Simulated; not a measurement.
# CuO (P1): band structure with LDA+U

Aim: the band structure of CuO with LDA+U.

Program: an electronic-structure code. These are calculated values, not measurements. Logs are shortened: lines on timing, memory, paths and dates and some standing lists are left out, and cuts for length are marked.

## 1. The crystal as given

The typed cell holds 8 atoms: a = 2.900 Å, b = 5.544 Å, c = 5.643 Å, α = 113.11°, β = 101.64°, γ = 92.01°.

## 2. Band structure, LDA+U

Input file input.yaml:

```yaml
crystal:
  lattice:
    - [2.34185, -1.7113, 0.0]
    - [-1.49182, -1.7113, -5.05787]
    - [2.34185, 5.1339, 0.0]
  atoms:
    - { symbol: Cu, position: [0.32132716, 0.95657656, 0.29054178] }
    - { symbol: Cu, position: [0.67867284, 0.04342344, 0.70945822] }
    - { symbol: Cu, position: [0.3225567, 0.52186451, 0.68364633] }
    - { symbol: Cu, position: [0.6774433, 0.47813549, 0.31635367] }
    - { symbol: O, position: [0.41767164, 0.70732048, 0.00989985] }
    - { symbol: O, position: [0.41392836, 0.79267952, 0.65850015] }
    - { symbol: O, position: [0.22493959, 0.34816805, 0.07342398] }
    - { symbol: O, position: [0.94346041, 0.15183195, 0.25817602] }
hamiltonian:
  xc: lda
  pseudopotentials: { kind: paw }
  hubbard: { sites: [{ species: Cu, l: d, u_eff: 5.3 }] }
kpoints:
  mp_grid: { grid: [9, 5, 5] }
  band_path:
    path:
      - [[0.5, 0.0, 0.0], [0.0, 0.0, 0.0], [0.0, -0.5, 0.0]]
      - [[0.5, -0.5, 0.0], [0.0, 0.0, 0.0], [0.0, 0.5, -0.5]]
      - [[0.5, 0.5, -0.5], [0.0, 0.0, 0.0], [0.0, 0.0, -0.5]]
      - [[0.5, 0.0, -0.5], [0.0, 0.0, 0.0]]
    npoints: 10
scf:
  occupations: { method: fermi_dirac, width: 0.05 }
  n_extra_bands: 20
output:
  forces: true
  stress: true
  eigenvalues: true
  fatbands: true
  write_density: true
  write_potential: true
  elf: true
  volumetric_format: npy
```

Potentials or basis: built-in PAW.

Run with:

```
$ dft run input.yaml --threads 4 --pin off --max-ram 11264MiB --backend cpu --events-out ev --progress --plain --runs-dir out
```

The program printed:

```text
Warning: RAYON_NUM_THREADS=4 ignored (pool sized by the plan → 4); use --threads N
Cu: projections on atomic orbitals take those of the free atom [Ne] 3s2 3p6 3d10 4s1, of charge +0.00 (hamiltonian.pseudopotentials.projection_atoms); the dataset's partial waves leave at most 2.0e-6 of an orbital's norm unspanned inside its sphere
O: projections on atomic orbitals take those of the free atom [He] 2s2 2p4, of charge +0.00 (hamiltonian.pseudopotentials.projection_atoms); the dataset's partial waves leave at most 1.9e-8 of an orbital's norm unspanned inside its sphere
scf.n_extra_bands = 20 over 50 filled bands (N_el = 100.0): the run solves 70 bands
Engine: dft, aarch64-unknown-linux-gnu
Pseudopotentials: kind: paw
Pseudopotential: Cu, paw, valence charge 19, recommended cutoff 420 eV (normal), Cu.paw
Pseudopotential: O, paw, valence charge 6, recommended cutoff 420 eV (normal), O.paw
Functional definition: SPW92
  exchange = slater_x
  correlation = pw_c
Crystal: 8 atoms, lattice volume = 81.080 Å³
Basis set: ecut = 420 eV, 1587 PW (Γ)
Bands: 70, of which v1, the nominal top of the filled ones, is band 50 counted from 1 (49 counted from 0)
Symmetry: 1 space group operations
Space group: P1 (ITA 1), of the structure as read, at distance tolerance 4.3e-5 Å
k-points: 113 of 225 (time reversal used)
Non-local potential: Cu, projectors of the file, l = 0: 3, l = 1: 2, l = 2: 3, l = 3: 1
Non-local potential: O, projectors of the file, l = 0: 2, l = 1: 2, l = 2: 1
PAW form: soft (Blöchl's): semilocal exchange-correlation on the pseudo side does not see the compensation charge
PAW frozen core: Cu, regenerated for the run's functional, and the local potential with it (the file was generated under x = pbe(κ = 0.804, μ = 0.2195149727645171), c = pbe(β = 0.06672455060314922))
PAW frozen core: O, regenerated for the run's functional, and the local potential with it (the file was generated under x = pbe(κ = 0.804, μ = 0.2195149727645171), c = pbe(β = 0.06672455060314922))
PAW one-centre angular grid: Cu, 590 points (default); XC on 64 Gauss nodes
PAW one-centre angular grid: O, 110 points (default); XC on 64 Gauss nodes
[... 39 lines left out ...]
  E_nonlocal   = 1810.599151
  E_hartree    = 8903.676616
  E_xc         = -642.994929
  E_vxc        = -830.698498  (∫ρ·V_xc dr)
  E_hubbard    = 4.175500  (on-site DFT+U / exact-exchange correction)
  E_vhub       = -93.007362  (the Hubbard potential's part of the band-sum identity)
  E_paw        = -6972.957853  (= ΣΔE_a)
  E_vpaw       = -1973.717177  (= ΣTr[D̂ρ^β])
  E_aug_tail   = 0.010693  (compensation charges beyond the density's cutoff)
  E_ewald      = -12968.014858
  E_core_change = 2.186326  (= ΣΔE_core)
  E_smearing   = -0.034422  (= −TS)
  E_closure    = 0.000000  (closes the sum)
  Σ components = -28423.058467   (vs F -28423.058467, Δ=0.00e0)
--- Forces (eV/Å), atoms counted from 1 ---
  atom   1  Cu     3.55701168    -0.43184753     2.55756519
  atom   2  Cu     5.15305232    -5.32319507   -13.96897461
  atom   3  Cu     0.19045565     1.97711982     7.94636259
  atom   4  Cu     5.26403867     0.16160098    -3.06964776
  atom   5  O      1.93277957     1.92288388     1.14246663
  atom   6  O     -5.53289757     1.76932747     6.77717006
  atom   7  O     -6.80664483    -1.44419280     2.47633290
  atom   8  O     -3.75769565     1.36826733    -3.86127317
  max |Σ_I F_I| component: 9.99e-5 eV/Å
--- Stress (GPa, compression-positive) ---
       36.590975       1.493893      -2.863998
        1.493894      25.672871      18.190688
       -2.864004      18.190693      65.888232
  P = ⅓ Tr σ = 42.7174 GPa (427.174 kbar)
--- Band table (eV; the first three rows and the last of 113) ---
  k-point 0: bands = ["-100.3580", "-99.8115", "-99.6124", "-99.5495", "-58.4595", "-58.2769", "-57.9507", "-57.9382", "-57.8942", "-57.7254", "-57.6394", "-57.4078", "-57.3541", "-57.3378", "-57.1650", "-57.1509", "-9.0745", "-8.4198", "-6.9366", "-6.4883", "2.2355", "3.0875", "3.3748", "4.0330", "4.1374", "4.3646", "4.5671", "4.9482", "5.3967", "5.6416", "5.8797", "5.9938", "6.1220", "6.3097", "6.4930", "6.6328", "6.9540", "7.1365", "7.3312", "7.4878", "7.7077", "8.1063", "8.4020", "9.1418", "9.4681", "10.1438", "10.3675", "10.5806", "10.8004", "11.1752", "11.2692", "11.6225", "11.8091", "15.7985", "16.2091", "18.3737", "19.7985", "20.9886", "21.2446", "24.4516", "24.5803", "25.3265", "26.5045", "26.6340", "27.5748", "28.3489", "29.2234", "29.4815", "30.1412", "30.5892"]
  k-point 1: bands = ["-100.3579", "-99.8113", "-99.6123", "-99.5493", "-58.4595", "-58.2770", "-57.9507", "-57.9382", "-57.8942", "-57.7254", "-57.6394", "-57.4078", "-57.3542", "-57.3378", "-57.1650", "-57.1510", "-9.0277", "-8.4600", "-6.9607", "-6.4808", "2.2483", "3.0304", "3.4282", "3.9180", "4.1232", "4.4388", "4.6389", "5.0591", "5.3928", "5.6123", "5.8490", "6.0019", "6.1524", "6.3180", "6.4954", "6.6819", "6.9811", "7.1469", "7.2953", "7.4570", "7.6575", "8.1975", "8.4254", "8.9265", "9.3369", "10.1614", "10.2722", "10.5890", "10.7880", "11.0394", "11.2942", "11.7218", "12.1578", "15.6471", "16.1574", "18.2730", "19.9183", "20.7131", "21.9955", "23.9152", "24.3863", "25.4305", "26.1616", "27.1660", "27.6645", "28.4814", "28.7131", "29.5188", "30.0525", "30.4299"]
  k-point 2: bands = ["-100.3577", "-99.8111", "-99.6120", "-99.5491", "-58.4595", "-58.2770", "-57.9507", "-57.9382", "-57.8942", "-57.7255", "-57.6394", "-57.4078", "-57.3543", "-57.3378", "-57.1650", "-57.1510", "-8.9309", "-8.5461", "-6.9968", "-6.4712", "2.2674", "2.9874", "3.4527", "3.7181", "4.2482", "4.5567", "4.6598", "5.1420", "5.4107", "5.6116", "5.8608", "6.0108", "6.1741", "6.3990", "6.5622", "6.7084", "7.0036", "7.0971", "7.2423", "7.3766", "7.6251", "8.2199", "8.4498", "8.6621", "9.2263", "10.0914", "10.2272", "10.5769", "10.7471", "10.8337", "11.3500", "11.8665", "12.8428", "15.0530", "16.1895", "18.1414", "20.0778", "20.9438", "22.5355", "23.6748", "24.0684", "24.9064", "26.1886", "27.1202", "27.6375", "28.5640", "29.0398", "29.4777", "30.0967", "30.5027"]
  k-point 112: bands = ["-100.3576", "-99.8104", "-99.6113", "-99.5492", "-58.4587", "-58.2761", "-57.9554", "-57.9413", "-57.9076", "-57.7292", "-57.6383", "-57.4145", "-57.3542", "-57.3370", "-57.1739", "-57.1585", "-8.6174", "-7.9353", "-6.9400", "-6.2591", "2.2441", "3.1529", "3.3853", "3.5230", "3.7542", "4.1553", "4.5950", "5.2123", "5.3655", "5.5358", "5.6261", "6.0621", "6.2397", "6.4276", "6.6505", "7.0572", "7.1518", "7.4093", "7.5056", "7.5553", "7.8435", "8.0594", "8.3489", "8.7823", "9.1305", "9.4759", "9.8208", "10.0861", "10.4810", "10.9108", "11.3437", "11.6813", "13.9399", "15.6119", "16.5352", "17.6307", "19.3646", "19.5713", "21.0539", "22.1076", "22.4538", "23.7917", "24.5193", "26.2442", "26.5127", "27.4722", "27.6787", "28.5792", "29.4613", "29.9702"]
Occupation matrices written to <dir>
```

Run time: 54 s. Hardware: 4 threads of Arm Neoverse V1, shared host; peak memory 1 GiB.

Results:

- Free energy: -28423.0585 eV
- Pressure: 42.7 GPa
- Largest force: 15.812 eV/Å
- Band gap on the k mesh: none (metal or under the smearing width)

Forces on the atoms (eV/Å):
```
Cu    3.557  -0.432   2.558
Cu    5.153  -5.323 -13.969
Cu    0.190   1.977   7.946
Cu    5.264   0.162  -3.070
O     1.933   1.923   1.142
O    -5.533   1.769   6.777
O    -6.807  -1.444   2.476
O    -3.758   1.368  -3.861
```

Levels at the corners of the path, in eV from the Fermi level:
| point | band 48 | band 49 | band 50 | band 51 | band 52 | band 53 |
| --- | --- | --- | --- | --- | --- | --- |
| X | -0.74 | -0.69 | -0.34 | -0.02 | 0.77 | 3.21 |
| Γ | -0.50 | -0.29 | 0.09 | 0.18 | 0.54 | 0.72 |
| Y | -0.49 | -0.40 | 0.12 | 0.39 | 0.63 | 1.67 |
| L | -0.83 | -0.64 | -0.18 | 0.47 | 0.83 | 2.99 |
| Γ | -0.50 | -0.29 | 0.09 | 0.18 | 0.54 | 0.72 |
| Z | -0.82 | -0.59 | -0.39 | -0.06 | 0.60 | 1.96 |
| N | -1.08 | -0.69 | -0.35 | 0.06 | 0.56 | 3.36 |
| Γ | -0.50 | -0.29 | 0.09 | 0.18 | 0.54 | 0.72 |
| M | -0.52 | -0.36 | -0.26 | 0.27 | 0.80 | 1.92 |
| R | -1.07 | -0.48 | -0.43 | -0.10 | 0.44 | 2.78 |
| Γ | -0.50 | -0.29 | 0.09 | 0.18 | 0.54 | 0.72 |

Eigenvalues of the final occupation matrices:
```csv
site,spin,trace,eigenvalues
site 1,1,4.76,0.89 0.94 0.97 0.98 0.99
site 2,1,4.81,0.88 0.97 0.98 0.99 1.00
site 3,1,4.76,0.82 0.97 0.98 0.99 0.99
site 4,1,4.79,0.87 0.97 0.97 0.99 0.99
```

Caveat: the pressure on the cell as given is tens of GPa; the pressure holds a Pulay correction of +0.9 GPa for the finite cutoff; the run has no spin polarisation; U without spin polarisation on a metal has little footing; the PAW data sets come from PBE, with cores solved anew for the run's functional, which leaves a small shift of forces and pressure; forces of over 1 eV/Å show positions far from the minimum, so gaps and moduli don't describe the material at rest.
